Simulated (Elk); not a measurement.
CuI (Marshite):

```
I Cu
1.0
     0.00000    3.03150    3.03150
     3.03150    0.00000    3.03150
     3.03150    3.03150    0.00000
I Cu
1 1
Direct
  0.00000 0.00000 0.00000
  0.75000 0.75000 0.75000
```

Base run:

| Quantity | Value |
| --- | --- |
| Program | Elk 11.2.3 (patched build) |
| Functional | PBEsol |
| Potentials or basis | APW+lo |
| rgkmax | 8 |
| k mesh | 8 × 8 × 8 |
| Occupations | fermi-dirac, width 0.05 eV |
| Spin | no spin polarisation |

Its results: band gap on the k mesh 1.00 eV, direct.

Question: The run is repeated on the same cell with these changes: functional from PBEsol to TB-mBJ. What comes out?

Answer: Band gap on the k mesh 2.27 eV, direct.

Caveats: spin-orbit coupling is left out, which moves the levels of the heavy elements; some core charge leaks from the spheres; this is a model potential without an energy functional, so only levels have meaning (some runs).

Wall times with 2 atoms in the input: PBEsol band structure, 22 s; TB-mBJ band structure, 2.8 min. They ran on 4 threads of Arm Neoverse V1. Launch command: `OMP_NUM_THREADS=4 elk`. This isn't a like-for-like benchmark. The hosts were shared, so the times are rough.
